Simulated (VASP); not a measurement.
# TiTe (P6_3/mmc) in VASP: settings compared, part 8 of 14

VASP 6.6.1. Earlier steps stand in the parts before.

## (110) Equation of state, PBEsol, 19.85 Å³/atom

The input, INCAR:

```
PREC     = Accurate       # precision mode
ENCUT    = 400            # plane-wave cutoff, eV
EDIFF    = 1E-6           # SCF threshold, eV
ISMEAR   = 0              # smearing method
SIGMA    = 0.05           # smearing width, eV
LREAL    = False          # projectors in reciprocal space
LASPH    = True           # aspherical terms in the spheres
NELM     = 100            # most SCF steps
ALGO     = Normal         # electronic algorithm
ISIF     = 2              # what is computed and relaxed
LWAVE    = False          # write WAVECAR
LCHARG   = False          # write CHGCAR
GGA      = PS             # functional
ADDGRID  = False
```

The input, KPOINTS:

```
regular mesh
0
Gamma
  3 3 2
```

The input, POSCAR:

```
TiTe
1.0
    3.8031892657      0.0000000000      0.0000000000
   -1.9015946329      3.2936585195      0.0000000000
    0.0000000000      0.0000000000      6.3383188101
Te Ti
2 2
Direct
    0.6666666667      0.3333333333      0.7500000000
    0.3333333333      0.6666666667      0.2500000000
    0.0000000000      0.0000000000      0.5000000000
    0.0000000000      0.0000000000      0.0000000000
```

Command:

```
> cat potpaw_PBE.64/Te/POTCAR potpaw_PBE.64/Ti_sv/POTCAR > POTCAR
> mpirun -np 1 vasp_std > vasp.out
```

Wall time 8.1 s (1 thread of AMD EPYC 9R14 (Zen 4), shared host); peak memory 0.14 GiB.

These settings aren't checked as converged: the numbers below hold their error.

Results:

```yaml
Free_energy: -26.0284 eV
Pressure: 7.5 GPa
Band_gap_on_the_k_mesh: none (metal or under the smearing width)
```

Caveat: the k mesh is coarse (spacing up to 0.64 Å⁻¹), so the values aren't converged; the PAW data sets were made with another functional, which shifts forces and pressure a little.

## (111) Equation of state, PBEsol, 21.08 Å³/atom

INCAR is that of step 110.

KPOINTS is that of step 110.

The input, POSCAR:

```
TiTe
1.0
    3.8800420780      0.0000000000      0.0000000000
   -1.9400210390      3.3602150073      0.0000000000
    0.0000000000      0.0000000000      6.4664001628
Te Ti
2 2
Direct
    0.6666666667      0.3333333333      0.7500000000
    0.3333333333      0.6666666667      0.2500000000
    0.0000000000      0.0000000000      0.5000000000
    0.0000000000      0.0000000000      0.0000000000
```

Potentials or basis: VASP PAW PBE potentials, release 64 (Te, Ti_sv).

Command:

```
> cat potpaw_PBE.64/Te/POTCAR potpaw_PBE.64/Ti_sv/POTCAR > POTCAR
> mpirun -np 1 vasp_std > vasp.out
```

Wall time 8.1 s (1 thread of AMD EPYC 9R14 (Zen 4), shared host); peak memory 0.14 GiB.

These settings aren't checked as converged: the numbers below hold their error.

Results:

| Item | Value |
| --- | --- |
| Free energy | -26.1549 eV |
| Pressure | 0.6 GPa |
| Band gap on the k mesh | none (metal or under the smearing width) |

Caveat: the k mesh is coarse (spacing up to 0.62 Å⁻¹), so the values aren't converged; the PAW data sets were made with another functional, which shifts forces and pressure a little.

## (112) Equation of state, PBEsol, 19.85 Å³/atom

Edit INCAR of step 111 so:

```diff
@@ -1,3 +1,3 @@
 PREC     = Accurate       # precision mode
-ENCUT    = 400            # plane-wave cutoff, eV
+ENCUT    = 300            # plane-wave cutoff, eV
 EDIFF    = 1E-6           # SCF threshold, eV
```

The input, KPOINTS:

```
regular mesh
0
Gamma
  4 4 2
```

The input, POSCAR:

```
TiTe
1.0
    3.8031892657      0.0000000000      0.0000000000
   -1.9015946329      3.2936585195      0.0000000000
    0.0000000000      0.0000000000      6.3383188101
Te Ti
2 2
Direct
    0.6666666667      0.3333333333      0.7500000000
    0.3333333333      0.6666666667      0.2500000000
    0.0000000000      0.0000000000      0.5000000000
    0.0000000000      0.0000000000      0.0000000000
```

Command:

```
> cat potpaw_PBE.64/Te/POTCAR potpaw_PBE.64/Ti_sv/POTCAR > POTCAR
> mpirun -np 1 vasp_std > vasp.out
```

It took 6.9 s on 1 thread of AMD EPYC 9R14 (Zen 4), shared host; peak memory 0.12 GiB.

These settings aren't checked as converged: the numbers below hold their error.

What came out:

* Free energy: -26.1139 eV
* Band gap on the k mesh: none (metal or under the smearing width)

Caveat: the k mesh is coarse (spacing up to 0.50 Å⁻¹), so the values aren't converged; the cutoff is under 1.25 times the usual one of these potentials, so pressure, stress and relaxed cells hold a basis-set (Pulay) error; the PAW data sets were made with another functional, which shifts forces and pressure a little.

## (113) Equation of state, PBEsol, 21.08 Å³/atom

INCAR is that of step 112.

KPOINTS is that of step 112.

The input, POSCAR:

```
TiTe
1.0
    3.8800420780      0.0000000000      0.0000000000
   -1.9400210390      3.3602150073      0.0000000000
    0.0000000000      0.0000000000      6.4664001628
Te Ti
2 2
Direct
    0.6666666667      0.3333333333      0.7500000000
    0.3333333333      0.6666666667      0.2500000000
    0.0000000000      0.0000000000      0.5000000000
    0.0000000000      0.0000000000      0.0000000000
```

Command:

```
> cat potpaw_PBE.64/Te/POTCAR potpaw_PBE.64/Ti_sv/POTCAR > POTCAR
> mpirun -np 1 vasp_std > vasp.out
```

Run time: 6.8 s. Hardware: 1 thread of AMD EPYC 9R14 (Zen 4), shared host; peak memory 0.12 GiB.

These settings aren't checked as converged: the numbers below hold their error.

What came out:

- Free energy: -26.2352 eV
- Band gap on the k mesh: none (metal or under the smearing width)

Caveat: the k mesh is coarse (spacing up to 0.49 Å⁻¹), so the values aren't converged; the cutoff is under 1.25 times the usual one of these potentials, so pressure, stress and relaxed cells hold a basis-set (Pulay) error; the PAW data sets were made with another functional, which shifts forces and pressure a little.

## (114) Equation of state, PBEsol, 19.85 Å³/atom

Edit INCAR of step 113 so:

```diff
@@ -1,3 +1,3 @@
 PREC     = Accurate       # precision mode
-ENCUT    = 300            # plane-wave cutoff, eV
+ENCUT    = 450            # plane-wave cutoff, eV
 EDIFF    = 1E-6           # SCF threshold, eV
```

The input, KPOINTS:

```
regular mesh
0
Gamma
  3 3 2
```

The input, POSCAR:

```
TiTe
1.0
    3.8031892657      0.0000000000      0.0000000000
   -1.9015946329      3.2936585195      0.0000000000
    0.0000000000      0.0000000000      6.3383188101
Te Ti
2 2
Direct
    0.6666666667      0.3333333333      0.7500000000
    0.3333333333      0.6666666667      0.2500000000
    0.0000000000      0.0000000000      0.5000000000
    0.0000000000      0.0000000000      0.0000000000
```

Potentials or basis: VASP PAW PBE potentials, release 64 (Te, Ti_sv).

Command:

```
> cat potpaw_PBE.64/Te/POTCAR potpaw_PBE.64/Ti_sv/POTCAR > POTCAR
> mpirun -np 1 vasp_std > vasp.out
```

Run time: 8.9 s. Hardware: 1 thread of AMD EPYC 9R14 (Zen 4), shared host; peak memory 0.15 GiB.

The run converged, but some of its settings lie outside the range that counts as converged, so its numbers aren't taken as properties of the crystal.

Results:

```
Free energy            : -26.0296 eV
Pressure               : 7.6 GPa
Band gap on the k mesh : none (metal or under the smearing width)
```

Caveat: the k mesh is coarse (spacing up to 0.64 Å⁻¹), so the values aren't converged; the PAW data sets were made with another functional, which shifts forces and pressure a little.

## (115) Equation of state, PBEsol, 21.08 Å³/atom

INCAR is that of step 114.

KPOINTS is that of step 114.

The input, POSCAR:

```
TiTe
1.0
    3.8800420780      0.0000000000      0.0000000000
   -1.9400210390      3.3602150073      0.0000000000
    0.0000000000      0.0000000000      6.4664001628
Te Ti
2 2
Direct
    0.6666666667      0.3333333333      0.7500000000
    0.3333333333      0.6666666667      0.2500000000
    0.0000000000      0.0000000000      0.5000000000
    0.0000000000      0.0000000000      0.0000000000
```

Command:

```
> cat potpaw_PBE.64/Te/POTCAR potpaw_PBE.64/Ti_sv/POTCAR > POTCAR
> mpirun -np 1 vasp_std > vasp.out
```

It took 8.8 s on 1 thread of AMD EPYC 9R14 (Zen 4), shared host; peak memory 0.15 GiB.

The run converged, but some of its settings lie outside the range that counts as converged, so its numbers aren't taken as properties of the crystal.

What came out:

| Quantity | Value |
| --- | --- |
| Free energy | -26.1558 eV |
| Pressure | 0.7 GPa |
| Band gap on the k mesh | none (metal or under the smearing width) |

Caveat: the k mesh is coarse (spacing up to 0.62 Å⁻¹), so the values aren't converged; the PAW data sets were made with another functional, which shifts forces and pressure a little.

## (116) Equation of state, PBEsol, 19.85 Å³/atom

Edit INCAR of step 115 so:

```diff
@@ -1,3 +1,3 @@
 PREC     = Accurate       # precision mode
-ENCUT    = 450            # plane-wave cutoff, eV
+ENCUT    = 350            # plane-wave cutoff, eV
 EDIFF    = 1E-6           # SCF threshold, eV
```

The input, KPOINTS:

```
regular mesh
0
Gamma
  4 4 2
```

The input, POSCAR:

```
TiTe
1.0
    3.8031892657      0.0000000000      0.0000000000
   -1.9015946329      3.2936585195      0.0000000000
    0.0000000000      0.0000000000      6.3383188101
Te Ti
2 2
Direct
    0.6666666667      0.3333333333      0.7500000000
    0.3333333333      0.6666666667      0.2500000000
    0.0000000000      0.0000000000      0.5000000000
    0.0000000000      0.0000000000      0.0000000000
```

Command:

```
> cat potpaw_PBE.64/Te/POTCAR potpaw_PBE.64/Ti_sv/POTCAR > POTCAR
> mpirun -np 1 vasp_std > vasp.out
```

It took 7.5 s on 1 thread of AMD EPYC 9R14 (Zen 4), shared host; peak memory 0.12 GiB.

The run converged, but some of its settings lie outside the range that counts as converged, so its numbers aren't taken as properties of the crystal.

What came out:

```
Free energy            : -26.1107 eV
Pressure               : 7.1 GPa
Band gap on the k mesh : none (metal or under the smearing width)
```

Caveat: the k mesh is coarse (spacing up to 0.50 Å⁻¹), so the values aren't converged; the PAW data sets were made with another functional, which shifts forces and pressure a little.

## (117) Equation of state, PBEsol, 21.08 Å³/atom

INCAR is that of step 116.

KPOINTS is that of step 116.

The input, POSCAR:

```
TiTe
1.0
    3.8800420780      0.0000000000      0.0000000000
   -1.9400210390      3.3602150073      0.0000000000
    0.0000000000      0.0000000000      6.4664001628
Te Ti
2 2
Direct
    0.6666666667      0.3333333333      0.7500000000
    0.3333333333      0.6666666667      0.2500000000
    0.0000000000      0.0000000000      0.5000000000
    0.0000000000      0.0000000000      0.0000000000
```

Potentials or basis: VASP PAW PBE potentials, release 64 (Te, Ti_sv).

Command:

```
> cat potpaw_PBE.64/Te/POTCAR potpaw_PBE.64/Ti_sv/POTCAR > POTCAR
> mpirun -np 1 vasp_std > vasp.out
```

It took 7.5 s on 1 thread of AMD EPYC 9R14 (Zen 4), shared host; peak memory 0.12 GiB.

These settings aren't checked as converged: the numbers below hold their error.

Results:

| Quantity | Value |
| --- | --- |
| Free energy | -26.2304 eV |
| Pressure | 0.3 GPa |
| Band gap on the k mesh | none (metal or under the smearing width) |

Caveat: the k mesh is coarse (spacing up to 0.49 Å⁻¹), so the values aren't converged; the PAW data sets were made with another functional, which shifts forces and pressure a little.

## (118) Equation of state, PBEsol, 19.85 Å³/atom

Edit INCAR of step 117 so:

```diff
@@ -1,3 +1,3 @@
 PREC     = Accurate       # precision mode
-ENCUT    = 350            # plane-wave cutoff, eV
+ENCUT    = 550            # plane-wave cutoff, eV
 EDIFF    = 1E-6           # SCF threshold, eV
```

The input, KPOINTS:

```
regular mesh
0
Gamma
  3 3 2
```

The input, POSCAR:

```
TiTe
1.0
    3.8031892657      0.0000000000      0.0000000000
   -1.9015946329      3.2936585195      0.0000000000
    0.0000000000      0.0000000000      6.3383188101
Te Ti
2 2
Direct
    0.6666666667      0.3333333333      0.7500000000
    0.3333333333      0.6666666667      0.2500000000
    0.0000000000      0.0000000000      0.5000000000
    0.0000000000      0.0000000000      0.0000000000
```

Command:

```
> cat potpaw_PBE.64/Te/POTCAR potpaw_PBE.64/Ti_sv/POTCAR > POTCAR
> mpirun -np 1 vasp_std > vasp.out
```

Wall time 10 s (1 thread of AMD EPYC 9R14 (Zen 4), shared host); peak memory 0.16 GiB.

The run converged, but some of its settings lie outside the range that counts as converged, so its numbers aren't taken as properties of the crystal.

What came out:

```yaml
Free_energy: -26.0311 eV
Pressure: 7.7 GPa
Band_gap_on_the_k_mesh: none (metal or under the smearing width)
```

Caveat: the k mesh is coarse (spacing up to 0.64 Å⁻¹), so the values aren't converged; the PAW data sets were made with another functional, which shifts forces and pressure a little.

## (119) Equation of state, PBEsol, 21.08 Å³/atom

INCAR is that of step 118.

KPOINTS is that of step 118.

The input, POSCAR:

```
TiTe
1.0
    3.8800420780      0.0000000000      0.0000000000
   -1.9400210390      3.3602150073      0.0000000000
    0.0000000000      0.0000000000      6.4664001628
Te Ti
2 2
Direct
    0.6666666667      0.3333333333      0.7500000000
    0.3333333333      0.6666666667      0.2500000000
    0.0000000000      0.0000000000      0.5000000000
    0.0000000000      0.0000000000      0.0000000000
```

Command:

```
> cat potpaw_PBE.64/Te/POTCAR potpaw_PBE.64/Ti_sv/POTCAR > POTCAR
> mpirun -np 1 vasp_std > vasp.out
```

It took 11 s on 1 thread of AMD EPYC 9R14 (Zen 4), shared host; peak memory 0.17 GiB.

These settings aren't checked as converged: the numbers below hold their error.

What came out:

```yaml
Free_energy: -26.1572 eV
Pressure: 0.8 GPa
Band_gap_on_the_k_mesh: none (metal or under the smearing width)
```

Caveat: the k mesh is coarse (spacing up to 0.62 Å⁻¹), so the values aren't converged; the PAW data sets were made with another functional, which shifts forces and pressure a little.

## (120) Equation of state, PBEsol, 19.85 Å³/atom

Edit INCAR of step 119 so:

```diff
@@ -1,3 +1,3 @@
 PREC     = Accurate       # precision mode
-ENCUT    = 550            # plane-wave cutoff, eV
+ENCUT    = 400            # plane-wave cutoff, eV
 EDIFF    = 1E-6           # SCF threshold, eV
```

The input, KPOINTS:

```
regular mesh
0
Gamma
  4 4 2
```

The input, POSCAR:

```
TiTe
1.0
    3.8031892657      0.0000000000      0.0000000000
   -1.9015946329      3.2936585195      0.0000000000
    0.0000000000      0.0000000000      6.3383188101
Te Ti
2 2
Direct
    0.6666666667      0.3333333333      0.7500000000
    0.3333333333      0.6666666667      0.2500000000
    0.0000000000      0.0000000000      0.5000000000
    0.0000000000      0.0000000000      0.0000000000
```

Potentials or basis: VASP PAW PBE potentials, release 64 (Te, Ti_sv).

Command:

```
> cat potpaw_PBE.64/Te/POTCAR potpaw_PBE.64/Ti_sv/POTCAR > POTCAR
> mpirun -np 1 vasp_std > vasp.out
```

It took 9.5 s on 1 thread of AMD EPYC 9R14 (Zen 4), shared host; peak memory 0.14 GiB.

The run converged, but some of its settings lie outside the range that counts as converged, so its numbers aren't taken as properties of the crystal.

What came out:

```
Free energy            : -26.1126 eV
Pressure               : 7.2 GPa
Band gap on the k mesh : none (metal or under the smearing width)
```

Caveat: the k mesh is coarse (spacing up to 0.50 Å⁻¹), so the values aren't converged; the PAW data sets were made with another functional, which shifts forces and pressure a little.

## (121) Equation of state, PBEsol, 21.08 Å³/atom

INCAR is that of step 120.

KPOINTS is that of step 120.

The input, POSCAR:

```
TiTe
1.0
    3.8800420780      0.0000000000      0.0000000000
   -1.9400210390      3.3602150073      0.0000000000
    0.0000000000      0.0000000000      6.4664001628
Te Ti
2 2
Direct
    0.6666666667      0.3333333333      0.7500000000
    0.3333333333      0.6666666667      0.2500000000
    0.0000000000      0.0000000000      0.5000000000
    0.0000000000      0.0000000000      0.0000000000
```

Command:

```
> cat potpaw_PBE.64/Te/POTCAR potpaw_PBE.64/Ti_sv/POTCAR > POTCAR
> mpirun -np 1 vasp_std > vasp.out
```

It took 9.4 s on 1 thread of AMD EPYC 9R14 (Zen 4), shared host; peak memory 0.14 GiB.

The run converged, but some of its settings lie outside the range that counts as converged, so its numbers aren't taken as properties of the crystal.

Results:

```
Free energy            : -26.2303 eV
Pressure               : 0.4 GPa
Band gap on the k mesh : none (metal or under the smearing width)
```

Caveat: the k mesh is coarse (spacing up to 0.49 Å⁻¹), so the values aren't converged; the PAW data sets were made with another functional, which shifts forces and pressure a little.

## (122) Equation of state, PBEsol, 19.85 Å³/atom

Edit INCAR of step 121 so:

```diff
@@ -1,3 +1,3 @@
 PREC     = Accurate       # precision mode
-ENCUT    = 400            # plane-wave cutoff, eV
+ENCUT    = 450            # plane-wave cutoff, eV
 EDIFF    = 1E-6           # SCF threshold, eV
```

KPOINTS is that of step 121.

The input, POSCAR:

```
TiTe
1.0
    3.8031892657      0.0000000000      0.0000000000
   -1.9015946329      3.2936585195      0.0000000000
    0.0000000000      0.0000000000      6.3383188101
Te Ti
2 2
Direct
    0.6666666667      0.3333333333      0.7500000000
    0.3333333333      0.6666666667      0.2500000000
    0.0000000000      0.0000000000      0.5000000000
    0.0000000000      0.0000000000      0.0000000000
```

Command:

```
> cat potpaw_PBE.64/Te/POTCAR potpaw_PBE.64/Ti_sv/POTCAR > POTCAR
> mpirun -np 1 vasp_std > vasp.out
```

Run time: 10 s. Hardware: 1 thread of AMD EPYC 9R14 (Zen 4), shared host; peak memory 0.15 GiB.

These settings aren't checked as converged: the numbers below hold their error.

What came out:

```yaml
Free_energy: -26.1145 eV
Pressure: 7.3 GPa
Band_gap_on_the_k_mesh: none (metal or under the smearing width)
```

Caveat: the k mesh is coarse (spacing up to 0.50 Å⁻¹), so the values aren't converged; the PAW data sets were made with another functional, which shifts forces and pressure a little.

## (123) Equation of state, PBEsol, 21.08 Å³/atom

INCAR is that of step 122.

KPOINTS is that of step 122.

The input, POSCAR:

```
TiTe
1.0
    3.8800420780      0.0000000000      0.0000000000
   -1.9400210390      3.3602150073      0.0000000000
    0.0000000000      0.0000000000      6.4664001628
Te Ti
2 2
Direct
    0.6666666667      0.3333333333      0.7500000000
    0.3333333333      0.6666666667      0.2500000000
    0.0000000000      0.0000000000      0.5000000000
    0.0000000000      0.0000000000      0.0000000000
```

Potentials or basis: VASP PAW PBE potentials, release 64 (Te, Ti_sv).

Command:

```
> cat potpaw_PBE.64/Te/POTCAR potpaw_PBE.64/Ti_sv/POTCAR > POTCAR
> mpirun -np 1 vasp_std > vasp.out
```

It took 10 s on 1 thread of AMD EPYC 9R14 (Zen 4), shared host; peak memory 0.15 GiB.

These settings aren't checked as converged: the numbers below hold their error.

What came out:

| Property | Result |
| --- | --- |
| Free energy | -26.2318 eV |
| Pressure | 0.5 GPa |
| Band gap on the k mesh | none (metal or under the smearing width) |

Caveat: the k mesh is coarse (spacing up to 0.49 Å⁻¹), so the values aren't converged; the PAW data sets were made with another functional, which shifts forces and pressure a little.

## (124) Equation of state, PBEsol, 19.85 Å³/atom

Edit INCAR of step 123 so:

```diff
@@ -1,3 +1,3 @@
 PREC     = Accurate       # precision mode
-ENCUT    = 450            # plane-wave cutoff, eV
+ENCUT    = 700            # plane-wave cutoff, eV
 EDIFF    = 1E-6           # SCF threshold, eV
```

The input, KPOINTS:

```
regular mesh
0
Gamma
  3 3 2
```

The input, POSCAR:

```
TiTe
1.0
    3.8031892657      0.0000000000      0.0000000000
   -1.9015946329      3.2936585195      0.0000000000
    0.0000000000      0.0000000000      6.3383188101
Te Ti
2 2
Direct
    0.6666666667      0.3333333333      0.7500000000
    0.3333333333      0.6666666667      0.2500000000
    0.0000000000      0.0000000000      0.5000000000
    0.0000000000      0.0000000000      0.0000000000
```

Command:

```
> cat potpaw_PBE.64/Te/POTCAR potpaw_PBE.64/Ti_sv/POTCAR > POTCAR
> mpirun -np 1 vasp_std > vasp.out
```

Run time: 16 s. Hardware: 1 thread of AMD EPYC 9R14 (Zen 4), shared host; peak memory 0.2 GiB.

These settings aren't checked as converged: the numbers below hold their error.

What came out:

| Item | Value |
| --- | --- |
| Free energy | -26.0323 eV |
| Pressure | 7.7 GPa |
| Band gap on the k mesh | none (metal or under the smearing width) |

Caveat: the k mesh is coarse (spacing up to 0.64 Å⁻¹), so the values aren't converged; the PAW data sets were made with another functional, which shifts forces and pressure a little.

## (125) Equation of state, PBEsol, 21.08 Å³/atom

INCAR is that of step 124.

KPOINTS is that of step 124.

The input, POSCAR:

```
TiTe
1.0
    3.8800420780      0.0000000000      0.0000000000
   -1.9400210390      3.3602150073      0.0000000000
    0.0000000000      0.0000000000      6.4664001628
Te Ti
2 2
Direct
    0.6666666667      0.3333333333      0.7500000000
    0.3333333333      0.6666666667      0.2500000000
    0.0000000000      0.0000000000      0.5000000000
    0.0000000000      0.0000000000      0.0000000000
```

Command:

```
> cat potpaw_PBE.64/Te/POTCAR potpaw_PBE.64/Ti_sv/POTCAR > POTCAR
> mpirun -np 1 vasp_std > vasp.out
```

It took 16 s on 1 thread of AMD EPYC 9R14 (Zen 4), shared host; peak memory 0.21 GiB.

The run converged, but some of its settings lie outside the range that counts as converged, so its numbers aren't taken as properties of the crystal.

What came out:

| Property | Result |
| --- | --- |
| Free energy | -26.1585 eV |
| Pressure | 0.8 GPa |
| Band gap on the k mesh | none (metal or under the smearing width) |

Caveat: the k mesh is coarse (spacing up to 0.62 Å⁻¹), so the values aren't converged; the PAW data sets were made with another functional, which shifts forces and pressure a little.

(Continued in part 9 of 14.)
